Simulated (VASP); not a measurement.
Here is a VASP 6.6.1 calculation.

The input INCAR:

```
SYSTEM = NiO2
PREC     = Accurate       ! precision mode
ENCUT    = 520            ! plane-wave cutoff, eV
EDIFF    = 1E-7           ! SCF threshold, eV
ISMEAR   = -1             ! smearing method
SIGMA    = 0.16           ! smearing width, eV
LREAL    = .False.        ! projectors in reciprocal space
LASPH    = .True.         ! aspherical terms in the spheres
NELM     = 100            ! most SCF steps
ALGO     = Fast           ! electronic algorithm
ISIF     = 2              ! what is computed and relaxed
LWAVE    = .False.        ! write WAVECAR
LCHARG   = .True.         ! write CHGCAR
GGA      = PE             ! functional
LELF     = .True.         ! ELF
LVHAR    = .True.       
NBANDS   = 18             ! bands
```

KPOINTS

```
Automatic mesh
0
Gamma
  12 12 6
  0 0 0
```

File POSCAR:

```
NiO2
1.0
    2.4377000000     -1.4070500000      0.0000000000
    2.4377000000      1.4070500000      0.0000000000
   -1.6073200000      0.0000000000      4.5253100000
Ni O
1 2
Direct
    0.0000000000      0.0000000000      0.0000000000
    0.7380000000      0.7380000000      0.2310000000
    0.2620000000      0.2620000000      0.7690000000
```

Potentials or basis: VASP PAW PBE potentials, release 64 (Ni, O).

Run with:

```sh
$ cat potpaw_PBE.64/Ni/POTCAR potpaw_PBE.64/O/POTCAR > POTCAR
$ mpirun -np 1 vasp_std > vasp.out
```

Q: Predict the largest force.

A: 1.669 eV/Å.

Q: What does it give for the band gap on the k mesh?

A: 0.73 eV, indirect (least direct gap 0.83 eV).

Q: Predict the pressure.

A: -9.2 GPa.

Stress tensor (GPa, compression positive):
```
 -7.36   0.00   2.23
  0.00  -6.05   0.00
  2.23   0.00 -14.28
```

Caveat: forces of over 1 eV/Å show positions far from the minimum, so gaps and moduli don't describe the material at rest. A k mesh can miss the band edges.

The PBE single point behind this (3 atoms in its input) needed 2 min (wall time) on one MPI rank of Intel Xeon Platinum 8488C (Sapphire Rapids). The host was shared with other jobs.
